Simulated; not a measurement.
Write the native input for the program that does the following.

| Quantity | Value |
| --- | --- |
| Task | single point |
| Functional | PBE |
| Potentials or basis | built-in PAW |
| Cutoff | 420 eV (not typed: the program's choice for these potentials) |
| k mesh | 9 × 9 × 5 |
| Occupations | fermi-dirac, width 0.05 eV |
| Spin | no spin polarisation |

Crystal: KRuN.

```
Ru K N
1.0
     2.84110   -1.64553    0.00000
     2.84110    1.64553    0.00000
    -1.89152    0.00000    5.60289
Ru K N
1 1 1
Direct
  0.42294 0.42294 0.54549
  0.92771 0.92771 0.05918
  0.73135 0.73135 0.46833
```

The cell comes from a database or a generator and needn't be the stable form of this composition.

The input as run:

input.yaml

```yaml
crystal:
  lattice:
    - [2.8411024619, -1.6455321026, 0.0]
    - [2.8411024619, 1.6455321026, 0.0]
    - [-1.8915224924, 0.0, 5.6028914484]
  atoms:
    - { symbol: Ru, position: [0.422942, 0.422942, 0.545488] }
    - { symbol: K, position: [0.927712, 0.927712, 0.059183] }
    - { symbol: "N", position: [0.731345, 0.731345, 0.468328] }
hamiltonian:
  xc: pbe
  pseudopotentials: { kind: paw }
kpoints:
  mp_grid: { grid: [9, 9, 5] }
scf:
  occupations: { method: fermi_dirac, width: 0.05 }
output:
  forces: true
  stress: true
  eigenvalues: true
```

Potentials or basis: built-in PAW.

Run with:

```console
$ dft run input.yaml --threads 2 --pin off --max-ram 5120MiB --backend cpu --events-out ev --progress --plain --runs-dir out
```

Results of the run:

| Property | Result |
| --- | --- |
| Pressure | -1.1 GPa |
| Largest force | 0.165 eV/Å |
| Band gap on the k mesh | 0.59 eV, indirect (least direct gap 1.23 eV) |

Caveat: odd divisions of the mesh miss points on the zone boundary, where band edges often lie, so the gap on the mesh can be too wide.

It took 5.3 s on 2 threads of Arm Neoverse V1, on a shared host, peak memory 0.41 GiB.
